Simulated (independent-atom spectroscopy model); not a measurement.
**Ion backscattering of Cs₂Pt₃S₄**

Material: Cs₂Pt₃S₄, density 6.893 g/cm³ (from a cell in the Crystallography Open Database). Calculated for a thin film: kinematic factor at the mean atomic weight, Rutherford cross section in the laboratory frame with L'Ecuyer screening, area = atoms × cross section. Energy loss, isotope splitting and nuclear resonances are left out, resolution is ideal, and atoms about as light as the ion give no peak.

Input settings:

```yaml
task: "rbs"
elements: ["Cs", "Pt", "S"]
counts: [2, 3, 4]
density: 6.893   # g/cm^3
ion: "Li"
ion_energy: 2.0   # MeV
scattering_angle: 160   # deg
```

Conditions: 2 MeV ⁷Li ions, scattering angle 160°.

| energy (keV) | assignment | relative intensity | kinematic factor | cross section (b/sr) |
| --- | --- | --- | --- | --- |
| 844 | S | 5.2 | 0.4218 | 0.721 |
| 1629 | Cs | 33.4 | 0.8147 | 9.18 |
| 1739 | Pt | 100.0 | 0.8697 | 18.3 |
